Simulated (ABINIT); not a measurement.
The system is BW.

```xyz
4
Lattice="1.5809 -4.2411 0.0000 1.5809 4.2411 0.0000 0.0000 0.0000 3.0951" Properties=species:S:1:pos:R:3 pbc="T T T"
W     1.5809    3.0145    0.7738
W     1.5809   -3.0145    2.3213
B     1.5809    0.5176    0.7738
B     1.5809   -0.5176    2.3213
```

The cell comes from a database or a generator and needn't be the stable form of this composition.

Base run:

```yaml
Program: ABINIT 10.8.3 (patched build)
Functional: LDA
Potentials_or_basis: PseudoDojo NC SR LDA v0.4.1 standard
Cutoff: 816 eV
k_mesh: 7 × 7 × 7
Occupations: fermi-dirac, width 0.05 eV
Spin: no spin polarisation
```

Its results: band gap on the k mesh none (metal or under the smearing width); pressure -11.2 GPa; largest force 0.099 eV/Å.

Problem. The run is repeated on the same cell with these changes: functional from LDA to PBEsol; potentials or basis from PseudoDojo NC SR LDA v0.4.1 standard to PseudoDojo NC SR PBEsol v0.4.1 standard; cutoff from 816 eV to 925 eV. What comes out?

Solution. Band gap on the k mesh none (metal or under the smearing width); pressure -3.5 GPa; largest force 0.142 eV/Å.

Wall time of the runs with 4 atoms in the input: LDA single point, 1.9 min; PBEsol single point, 2.9 min. They ran on one thread of Arm Neoverse V2. Launch command: `abinit run.abi > log 2>&1`. The times give a sense of scale, and aren't a controlled comparison. The hosts were shared with other jobs, which can slow a run.
